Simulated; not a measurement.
Crystal: GdSe.

```
Gd Se
1.0
     0.00000    2.88550    2.88550
     2.88550    0.00000    2.88550
     2.88550    2.88550    0.00000
Gd Se
1 1
Direct
  0.00000 0.00000 0.00000
  0.50000 0.50000 0.50000
```

Base run:

| Quantity | Value |
| --- | --- |
| Program | unnamed code |
| Functional | PBEsol |
| Potentials or basis | built-in PAW |
| Cutoff | 420 eV (not typed: the program's choice for these potentials) |
| k mesh | 8 × 8 × 8 |
| Occupations | fermi-dirac, width 0.05 eV |
| Spin | collinear spin, ferromagnetic start |
| Starting moments | [7.0, 0.0] μB |

Its results: band gap on the k mesh none (metal or under the smearing width); pressure -0.6 GPa.

Q: The run is repeated on the same cell with these changes: spin from collinear spin, ferromagnetic start to no spin polarisation. What comes out?

A: Band gap on the k mesh none (metal or under the smearing width); pressure -1.1 GPa.

Caveats: without U or exact exchange the f levels are misplaced, which can close gaps and shift moments and volumes; the PAW data sets come from PBE, with cores solved anew for the run's functional, which leaves a small shift of forces and pressure; spin-orbit coupling is left out, which moves the levels of the heavy elements (some runs); a cell with one magnetic atom can't hold antiferromagnetic order, which such compounds often take (some runs).

Of two timed runs behind this (PBEsol single point; inputs of 2 atoms), the shorter needed 1.6 s of wall time and the longer 3.9 s, on 2 threads of Arm Neoverse V2. Launch command: `dft run input.yaml --threads 2 --pin off --max-ram 5632MiB --backend cpu --events-out ev --progress --plain --runs-dir out`. The hosts were shared, so the times are rough. The program was a development build.
